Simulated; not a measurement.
input.yaml

```yaml
crystal:
  lattice:
    - [4.1828618433, 0.0, 0.0]
    - [-2.0914309217, 3.6224646168, 0.0]
    - [0.0, 0.0, 5.7062016]
  atoms:
    - { symbol: Sb, position: [0.3333333333, 0.6666666667, 0.25] }
    - { symbol: Sb, position: [0.6666666667, 0.3333333333, 0.75] }
    - { symbol: Pt, position: [0.0, 0.0, 0.0] }
    - { symbol: Pt, position: [0.0, 0.0, 0.5] }
basis:
  ecutwfc: 420
kpoints:
  mp_grid: { grid: [12, 12, 8] }
hamiltonian:
  xc: pbe
scf:
  occupations: { method: gaussian, width: 0.1 }
output:
  forces: true
  stress: true
  eigenvalues: true
```

Command:
```bash
dft run input.yaml --threads 1 --pin off --max-ram 1331MiB --backend cpu --events-out ev --progress --plain --runs-dir out
```

These are results of an electronic-structure code, DFT PBE, scalar-relativistic, plane waves, PAW, not measurements.

Part of what the program printed, abridged (iterations and final results):

```
SCF iter   1: F=—  HF=-38016.586942 eV  |F-HF|=—  |Δ(HF+E_count)|=         —  Δρ=2.08e-3  dr2=1.46e-3  ethr=1.77e-3  ⟨swp⟩=6.3  Hψ=14862  notcnv=0  defer=7
SCF iter   2: F=—  HF=-38016.588631 eV  |F-HF|=—  |Δ(HF+E_count)|=   1.69e-3  Δρ=5.47e-4  dr2=2.81e-4  ethr=2.21e-6  ⟨swp⟩=3.0  Hψ=7805  notcnv=0  defer=20
SCF iter   3: F=—  HF=-38016.588567 eV  |F-HF|=—  |Δ(HF+E_count)|=   6.43e-5  Δρ=1.93e-4  dr2=1.80e-5  ethr=4.26e-7  ⟨swp⟩=2.0  Hψ=5973  notcnv=0  defer=20
SCF iter   4: F=—  HF=-38016.588546 eV  |F-HF|=—  |Δ(HF+E_count)|=   2.06e-5  Δρ=2.61e-5  dr2=4.50e-7  ethr=2.73e-8  ⟨swp⟩=2.3  Hψ=6376  notcnv=0  defer=20
SCF iter   5: F=-38016.588546 eV  HF=-38016.588546 eV  |F-HF|=4.43e-8  |Δ(HF+E_count)|=   6.03e-9  Δρ=7.86e-6  dr2=4.62e-8  ethr=6.82e-10  ⟨swp⟩=2.0  Hψ=4820  notcnv=0  defer=20
SCF iter   6: F=-38016.588546 eV  HF=-38016.588546 eV  |F-HF|=4.44e-10  |Δ(HF+E_count)|=   2.10e-8  Δρ=1.32e-6  dr2=1.68e-9  ethr=7.01e-11  ⟨swp⟩=5.9  Hψ=15885  notcnv=0
SCF 1 converged in 6 iterations: F = -38016.588546 eV  dr2 = 1.68e-9
SCF converged after 6 iterations
Free energy (F): -38016.588546 eV
Harris-Foulkes:  -38016.588546 eV  (|F-HF|=4.44e-10)
Internal energy: -38016.577272 eV  (E = F + TS)
E sigma→0 (E₀):  -38016.582909 eV
Entropy (-TS):   -0.011274 eV (-2.819 meV/atom)
Fermi energy:    15.350987 eV
--- Per-component energies (eV) ---
  E_band       = -735.901981
  E_kinetic    = 1692.130386
  E_local      = -6918.688039  (includes V_loc(G=0)·N_el)
  E_nonlocal   = 1126.714618
  E_hartree    = 2867.744203
  E_xc         = -801.332227
  E_vxc        = -799.437587  (∫ρ·V_xc dr)
  E_paw        = -28062.284213  (= ΣΔE_a)
  E_vpaw       = -1572.110124  (= ΣTr[D̂ρ^β])
  E_aug_tail   = 0.000386  (compensation charges beyond the density's cutoff)
  E_ewald      = -7920.862387
  E_smearing   = -0.011274  (= −TS)
--- Forces (eV/Å), atoms counted from 1 ---
  atom   1  Sb     0.00000000     0.00000000     0.00000000
  atom   2  Sb     0.00000000     0.00000000     0.00000000
  atom   3  Pt     0.00000000     0.00000000     0.00000000
  atom   4  Pt     0.00000000     0.00000000     0.00000000
--- Stress (GPa, compression-positive) ---
        0.107619       0.000000       0.000000
        0.000000       0.107619       0.000000
        0.000000       0.000000      -3.368893
  P = ⅓ Tr σ = -1.0512 GPa (-10.512 kbar)
--- Band table (eV; the first three rows and the last of 95) ---
  k-point 0: bands = ["-83.1813", "-83.1739", "-37.5796", "-37.4095", "-37.4095", "-37.3942", "-37.3922", "-37.3922", "-14.0896", "-14.0896", "-14.0855", "-14.0855", "-14.0812", "-14.0812", "-14.0707", "-14.0687", "-14.0632", "-14.0632", "3.0101", "6.4083", "8.7511", "9.8992", "9.8992", "10.1217", "11.3705", "11.3705", "12.0323", "12.0323", "13.2369", "13.2369", "15.4318", "15.4318", "15.7596", "17.4911", "18.0292", "18.6773", "18.8497", "18.8497", "20.7840", "20.7840"]
  k-point 1: bands = ["-83.1811", "-83.1742", "-37.5726", "-37.4088", "-37.4088", "-37.4013", "-37.3928", "-37.3928", "-14.0892", "-14.0892", "-14.0855", "-14.0855", "-14.0808", "-14.0808", "-14.0707", "-14.0688", "-14.0640", "-14.0640", "3.0841", "6.0750", "9.1448", "9.9586", "9.9586", "10.2182", "11.4166", "11.4166", "11.9207", "11.9207", "13.0695", "13.0695", "15.4091", "15.6882", "15.6882", "16.8424", "18.3250", "18.7792", "18.7792", "19.2075", "20.8387", "20.8387"]
  k-point 2: bands = ["-83.1803", "-83.1750", "-37.5527", "-37.4216", "-37.4070", "-37.4070", "-37.3947", "-37.3947", "-14.0881", "-14.0881", "-14.0856", "-14.0856", "-14.0795", "-14.0795", "-14.0704", "-14.0690", "-14.0663", "-14.0663", "3.3040", "5.4205", "9.9502", "10.1340", "10.1340", "10.4887", "11.5517", "11.5517", "11.6165", "11.6165", "12.7288", "12.7288", "14.7034", "15.7959", "16.2738", "16.2738", "18.5582", "18.5582", "18.9558", "19.9179", "20.9948", "20.9948"]
  k-point 94: bands = ["-83.1776", "-83.1776", "-37.4872", "-37.4872", "-37.4023", "-37.4023", "-37.4020", "-37.4020", "-14.0820", "-14.0820", "-14.0800", "-14.0800", "-14.0797", "-14.0797", "-14.0777", "-14.0777", "-14.0606", "-14.0606", "5.5062", "5.5062", "9.8588", "9.8588", "9.8896", "9.8896", "11.0605", "11.0605", "12.0632", "12.0632", "12.1971", "12.1971", "13.3411", "13.3411", "13.7622", "13.7622", "19.2316", "19.2316", "20.7101", "20.7101", "21.2616", "21.2616"]
```

Self-consistency was reached.

Spin–orbit coupling is left out, which can shift energies with elements as heavy as these.

The PBE single point behind this (4 atoms in its input) took 14 s on one thread (processor not recorded). The program was a development build.
